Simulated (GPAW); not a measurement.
Runs of GPAW 26.7.0 on Ti2SnC. It takes space group P6_3/mmc (No. 194, hexagonal). The conventional cell has a = 3.170 Å, b = 3.170 Å, c = 13.695 Å, α = 90.00°, β = 90.00°, γ = 120.00°. Sn (site symmetry -6m2) is surrounded by 6 Ti at 2.95 Å and 6 Sn at 3.17 Å. Ti (site symmetry 3m) has 3 C at 2.14 Å as nearest neighbours. C (site symmetry -3m) is surrounded by 6 Ti at 2.14 Å. The cell comes from a database or a generator and needn't be the stable form of this composition.

| task | level | potentials or basis | k mesh | cutoff (eV) | maxiter | band path | band points | convergence | mesh quality | gap on the mesh (eV) | pressure (GPa) | largest force (eV/Å) |
| --- | --- | --- | --- | --- | --- | --- | --- | --- | --- | --- | --- | --- |
| band structure | PBEsol | PAW data sets generated in the run's folder for this functional, pw | 6 × 6 × 2 | 800 | 150 | GMKGALHA,LM,KH | 60 | - | coarse | - | (c) | (b) |
| single point | LDA | the program's PAW data sets (release 1.2.1) made for this functional, pw | 7 × 7 × 2 | 600 | 120 | - | - | default | not flagged | none | (a) | 0.40 |
| single point | PBEsol | PAW data sets generated in the run's folder for this functional, pw | 10 × 10 × 2 | 800 | 150 | - | - | - | not flagged | none | -3.8 | 0.16 |
| band structure | LDA | the program's PAW data sets (release 1.2.1) made for this functional, pw | 6 × 6 × 2 | 800 | 150 | GMKGALHA,LM,KH | 60 | - | coarse | - | -7.8 | 0.44 |

Alike in all rows: no spin polarisation; cell as given; smearing fermi-dirac 0.05 eV.

Problem. Estimate the missing entries.

Solution. (a) -8.0; (b) 0.28; (c) -3.7.

Caveats: some runs use coarse meshes; the cutoff is short for stress and forces, so pressures can be off by a GPa or more (some runs).

A k mesh can miss the band edges, and the runs leave out spin-orbit coupling on Sn.

A gap of «none» marks a metal or a gap under the smearing width.

Not every run made on this cell is shown here.

Wall times with 8 atoms in the input: LDA single point, 84 s; PBEsol single point, 5 min; PBEsol band structure, 9.2 min; LDA band structure, 10 min. They ran on one thread of various Arm Neoverse and Intel Xeon processors. The times give a sense of scale, and aren't a controlled comparison. The hosts were shared with other jobs, which can slow a run.
